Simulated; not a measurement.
Crystal: SrCd.

```
CELL_PARAMETERS angstrom
4.00300 0.00000 0.00000
0.00000 4.00300 0.00000
0.00000 0.00000 4.00300
ATOMIC_POSITIONS crystal
Cd 0.00000 0.00000 0.00000
Sr 0.50000 0.50000 0.50000
```

| Quantity | Value |
| --- | --- |
| Program | unnamed code |
| Task | relaxation of cell and atoms |
| Functional | BLYP |
| Potentials or basis | built-in PAW |
| Cutoff | 420 eV (not typed: the program's choice for these potentials) |
| k mesh | 7 × 7 × 7 |
| Occupations | fermi-dirac, width 0.05 eV |
| Spin | no spin polarisation |

At the start: volume 32.07 Å³/atom.

Question: Where does the relaxation end?

Answer: It ends after 5 steps and the volume is 35.74 Å³/atom (+11.4 %); space group Pm-3m (No. 221, to 0.05 Å).

Step by step:
```
step  energy change (eV)  largest force (eV/Å)  volume (Å³)
   1              0.0000                0.0000        64.14
   2             -0.0547                0.0000        68.97
   3             -0.0606                0.0000        71.06
   4             -0.0607                0.0000        71.48
   5             -0.0614                0.0000        71.48
```

Final structure:
```
Cd Sr
1.0
     4.15012    0.00000    0.00000
     0.00000    4.15012    0.00000
     0.00000    0.00000    4.15012
Cd Sr
1 1
Cartesian
  0.0000 0.0000 0.0000
  2.0751 2.0751 2.0751
```

Caveat: the plane-wave basis is chosen anew once the cell has moved, so the energies of steps on either side of that aren't comparable; the PAW data sets come from PBE, with cores solved anew for the run's functional, which leaves a small shift of forces and pressure.

Cost: the BLYP cell relaxation behind this (2 atoms in its input) took 4.7 s of wall time on 2 threads of Arm Neoverse V2, with a peak memory of 0.33 GiB. Launch command: `dft run input.yaml --threads 2 --pin off --max-ram 5632MiB --backend cpu --events-out ev --progress --plain --runs-dir out`. The host was shared, and the program was a development build.
